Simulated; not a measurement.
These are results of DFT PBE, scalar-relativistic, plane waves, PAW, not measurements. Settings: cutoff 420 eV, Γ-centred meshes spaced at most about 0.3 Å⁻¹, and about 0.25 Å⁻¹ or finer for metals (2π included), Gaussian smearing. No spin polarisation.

All energies are static (0 K, no zero-point motion).

Two relaxed structures of ZrS2:

A.

```cif
data_structure
_symmetry_space_group_name_H-M 'R-3m:H'
_symmetry_Int_Tables_number 166
_cell_length_a 4.7250
_cell_length_b 4.7250
_cell_length_c 9.1284
_cell_angle_alpha 90.000
_cell_angle_beta 90.000
_cell_angle_gamma 120.000
_cell_volume 176.49
loop_
_atom_site_label
_atom_site_type_symbol
_atom_site_symmetry_multiplicity
_atom_site_Wyckoff_symbol
_atom_site_fract_x
_atom_site_fract_y
_atom_site_fract_z
_atom_site_occupancy
Zr1 Zr 3 a 0.00000 0.00000 0.00000 1
S1 S 6 c 0.33333 0.66667 0.94807 1
```

B.

```cif
data_structure
_symmetry_space_group_name_H-M 'P-6m2'
_symmetry_Int_Tables_number 187
_cell_length_a 3.5758
_cell_length_b 3.5758
_cell_length_c 9.6394
_cell_angle_alpha 90.000
_cell_angle_beta 90.000
_cell_angle_gamma 120.000
_cell_volume 106.74
loop_
_atom_site_label
_atom_site_type_symbol
_atom_site_symmetry_multiplicity
_atom_site_Wyckoff_symbol
_atom_site_fract_x
_atom_site_fract_y
_atom_site_fract_z
_atom_site_occupancy
Zr1 Zr 1 a 0.00000 0.00000 0.00000 1
S1 S 2 h 0.33333 0.66667 0.16303 1
```

Question: Which is lower in energy, and by how much?

Answer: B is lower, by 76 meV/atom. A has space group R-3m (No. 166), 19.6 Å³/atom and no gap on its mesh; B has space group P-6m2 (No. 187), 35.6 Å³/atom and a gap of 1.00 eV. Counting S atoms around Zr (those within 1.25 times the shortest such distance or 1.15 times the sum of covalent radii), A has Zr 8 and B has Zr 6. In A, Zr has 2 S at 2.57 Å and 6 S at 2.77 Å; S has 1 Zr at 2.57 Å, 3 Zr at 2.77 Å and 3 S at 2.89 Å. In B, Zr has 6 S at 2.59 Å; S is surrounded by 3 Zr at 2.59 Å. Origin: A, invented, then shaken at random and relaxed again; B, invented. The lowest form computed isn't among them: it has the cadmium iodide type, space group P-3m1 (No. 164), 26.5 Å³/atom, is reached from a Materials Project cell and lies 191 meV/atom below the best shown.

No dispersion correction is applied, so the spacing and binding between layers, chains or molecules are poorly described (P-6m2), and this can change margins and order among such cells. Kohn–Sham gaps at this level usually fall short of measured ones. The zero gap of R-3m may come from the functional, which often closes small gaps. Cells relaxed within their symmetry can be saddle points. Some structure types and database cells were kept out of the candidates from the start, so a known form may be missing.

B is favoured over A, but neither represents the ground state: the cadmium iodide form lies well below both, in line with the known octahedral layered structure of ZrS2. Zirconium is formally d0, so the prismatic coordination in B gains nothing from filling the low-lying d level that stabilises it in the d1 and d2 disulfides of groups 5 and 6. The eclipsed sulfur atoms then probably tip the balance towards the octahedron.

A's higher coordination number overstates its bonding, since six of its eight Zr–S contacts are stretched to 2.77 Å. Its S–S distances of 2.89 Å are far too long for disulfide bonds yet short for closed-shell sulfide ions. This suggests that repulsion offsets the gain from dense packing, and that a broadened S 3p band helps to close the gap to Zr 4d. B's large volume reflects open space between layers, not weak Zr–S bonds. A's compactness would favour it over B under compression, but no transition pressure follows from these energies alone.
